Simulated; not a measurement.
Runs of the program on LaGe3Ir. The structure is tetragonal, space group I4mm (No. 107). Conventional cell: a = 4.447 Å, b = 4.447 Å, c = 10.104 Å, α = 90.00°, β = 90.00°, γ = 90.00°. Around Ir (site symmetry 4mm) lie 5 Ge at 2.41 to 2.46 Å. La (site symmetry 4mm) is surrounded by 12 Ge at 3.24 to 3.47 Å and 5 Ir at 3.43 to 3.54 Å. Ge (site symmetry 4mm) has 1 Ir at 2.41 Å and 4 Ge at 2.74 Å as nearest neighbours. Ge (site symmetry 2mm) has 2 Ir at 2.46 Å and 2 Ge at 2.74 Å as nearest neighbours. The cell is a database's computed one.

| level | gap on the mesh (eV) | pressure (GPa) | relaxed volume (Å³/atom) | largest force (eV/Å) |
| --- | --- | --- | --- | --- |
| PBEsol+D3(BJ) | none | 0.0 | 18.92 | - |
| PBEsol+D3(BJ)-ATM | none | 0.0 | 19.01 | 0.01 |
| PBEsol | none | 0.0 | (a) | - |
| PBEsol+D4 | none | 0.0 | 19.20 | 0.01 |

Alike in all rows: task relaxation of cell and atoms; potentials or basis built-in PAW; no spin polarisation; cell relaxed; k mesh 8 × 8 × 8; cutoff (eV) 420; smearing fermi-dirac 0.05 eV.

Question: Fill in the values left out.

Answer: (a) 19.56.

Caveats: the plane-wave basis is chosen anew once the cell has moved, so the energies of steps on either side of that aren't comparable; the PAW data sets come from PBE, with cores solved anew for the run's functional, which leaves a small shift of forces and pressure; pairwise dispersion overbinds metals, which lowers pressure and volume (some runs).

A k mesh can miss the band edges, and the runs leave out spin-orbit coupling on Ge, Ir, La.

A gap of «none» marks a metal or a gap under the smearing width.

Cost: 4 timed runs behind this (inputs of 5 atoms) needed 1.9 to 2.5 min of wall time each, on one thread of Intel Xeon at 2.3 GHz. Of these: PBEsol cell relaxation, 1.9 min; PBEsol+D4 cell relaxation, 2.1 min; PBEsol+D3(BJ) cell relaxation, 2.5 min. Launch command: `dft run input.yaml --threads 1 --pin off --max-ram 3584MiB --backend cpu --events-out ev --progress --plain --runs-dir out`. This isn't a like-for-like benchmark. The hosts were shared, and the program was a development build.
